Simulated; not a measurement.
# BAs (F-43m): projected density of states, by script

A script is to give a projected density of states; the system is BAs (F-43m).

Program: an electronic-structure code through its Python package. Level of theory: DFT PBE, plane waves, PAW. These are calculated values, not measurements.

**Experimental background.**

From “Basic Physical Properties of Cubic Boron Arsenide”, 2019, arxiv:1911.11281, for a bulk crystal of BAs at 300 K: band gap 1.82 eV (indirect).

How close the calculation comes is told below.

## Step 1: Starting point

The structure is cubic, space group F-43m (No. 216). The conventional cell has a = 4.777 Å, b = 4.777 Å, c = 4.777 Å, α = 90.00°, β = 90.00°, γ = 90.00°. B (site symmetry -43m) has 4 As at 2.07 Å as nearest neighbours. As (site symmetry -43m) is surrounded by 4 B at 2.07 Å.

The script holds or builds the structure itself.

## Step 2: The code

File pdos.py:

```python
import dft
import numpy as np

K_SPACING = 0.34
OCCUPATIONS = "fixed"
N_EMPTY = 10


def main() -> None:
    xtal = (
        dft.Lattice.of([0.0, 2.3885, 2.3885], [2.3885, 0.0, 2.3885], [2.3885, 2.3885, 0.0])
        .atom("B", [0.0, 0.0, 0.0])
        .atom("As", [0.25, 0.25, 0.25])
    )

    job = xtal.calculation()
    job = job.functional(dft.Functional.PBE)
    job = job.basis(21 * dft.Ha)
    job = job.kpoints(spacing=K_SPACING)
    job = job.occupations(OCCUPATIONS)
    job = job.scf(extra_bands=N_EMPTY)
    job = job.density_of_states(projected=True, method="smearing", broadening_width=0.15, energy_step=0.1)
    planned = job.session().plan(threads=1)
    facts = planned.describe()
    print("plan:", facts["n_bands"], "bands,", len(facts["kpoints_frac"]), "k-points, plane waves", facts["n_pw_range"], "grid", facts["fft_dense"])
    outcome = planned.execute()
    summary = outcome.report

    dos = outcome.density_of_states()
    energy = np.asarray(dos.energies_ev) - dos.fermi_ev
    curves = {}
    for site in outcome.projected_density_of_states().sites:
        for shell in site.shells:
            weight = sum(np.sum(curve.g_bin_mean_per_ev, axis=0) for curve in shell.curves)
            name = f"{site.species} {shell.label}"
            curves[name] = curves.get(name, 0) + weight

    step = energy[1] - energy[0]
    windows = [(-10, -5), (-5, 0), (0, 4)]
    print("states by shell in windows of E - E_F (eV):", windows)
    for name, g in curves.items():
        print(f"{name:8s}", " ".join(f"{step * g[(energy >= a) & (energy < b)].sum():8.3f}" for a, b in windows))
    filled = (energy < 0) & (energy > -10)
    for name, g in curves.items():
        if g[filled].sum() * step > 0.5:
            print(f"centre of {name}: {np.average(energy[filled], weights=g[filled]):.2f} eV")


if __name__ == "__main__":
    main()
```

## Step 3: What the engine is handed

The package turns the script's settings into the engine's input:

```yaml
crystal:
  lattice:
    - [0.0, 2.3885, 2.3885]
    - [2.3885, 0.0, 2.3885]
    - [2.3885, 2.3885, 0.0]
  atoms:
    - { symbol: B, position: [0.0, 0.0, 0.0] }
    - { symbol: As, position: [0.25, 0.25, 0.25] }
basis:
  ecutwfc: 571.4391111657479
kpoints:
  mp_grid:
    kspacing: 0.34
hamiltonian:
  xc: pbe
scf:
  n_extra_bands: 10
  occupations:
    method: fixed
output:
  dos:
    de: 0.1
    method:
      smearing:
        sigma: 0.15
    projected: true
```

## Step 4: The run

Launch:

```bash
$ python pdos.py
```

Output:

```text
plan: 19 bands, 20 k-points, plane waves [830, 869] grid [27, 27, 27]
states by shell in windows of E - E_F (eV): [(-10, -5), (-5, 0), (0, 4)]
B 2S        0.473    0.141    0.341
B 2P        0.479    1.736    0.787
As 4S       0.131    0.077    0.279
As 4P       1.075    1.842    0.470
As 3D       0.001    0.004    0.002
centre of B 2S: -6.65 eV
centre of B 2P: -3.79 eV
centre of As 4P: -4.59 eV
```

Wall time 4.7 s (1 thread of Intel Xeon at 2.50GHz (Skylake/Cascade Lake), shared host); peak memory 0.37 GiB.

Lines on the test bed's own set-up are left out of the output.

## Step 5: Size and end state of the run

The report of the run holds:

```tsv
item	value
SCF cycles in all	6
k-points solved	20
plane waves	869
bands	19
valence electrons	18
free energy (eV)	-5012.09594
Fermi level (eV)	11.128
lowest empty less highest filled level on the mesh, by band count (eV)	1.205
```

## Step 6: Density of states

From dos.tsv among the run's results, states per cell in windows of 2 eV from the Fermi level (on a coarse mesh the curve is spiky, and it ends where the bands solved end):

```tsv
from	to	states
-10	-8	0.42
-8	-6	1.10
-6	-4	1.75
-4	-2	2.06
-2	0	0.67
0	2	0.26
2	4	1.92
4	6	2.19
6	8	1.68
```

## Step 7: Results

```
       quantity                               value
    free energy  -5012.0959 eV (-2506.0480 eV/atom)
gap on the mesh                             1.20 eV
```

In words: On the mesh the gap is 1.20 eV; the true edges may lie between its points. Against the measured gap of BAs, 1.82 eV (indirect; 300 K; “Basic Physical Properties of Cubic Boron Arsenide”, 2019, arxiv:1911.11281), the calculated 1.20 eV is off by -33.8 %. Semilocal functionals underestimate gaps, which is the main cause of such a shortfall; excitons and temperature, left out, lower measured gaps and so can't explain it. Along an axis with an odd division the mesh misses the point at one half; a gap read on a finite mesh is an upper bound on this functional's gap. The Fermi level of a run with fixed occupations marks the highest occupied state on its mesh, not mid-gap. The crystal has a gap of about 1.20 eV on the mesh; any density of states at or just above the Fermi level is the tail of the broadening. Curves are summed over the cell's atoms. Only shells that the potentials hold have channels, so projections don't add up to the total, least of all where a shell is missing (p of most metals); heights and places of peaks move with the mesh. The density of states is complete only as far up as bands were computed. A band centre counts only the states inside the window taken.
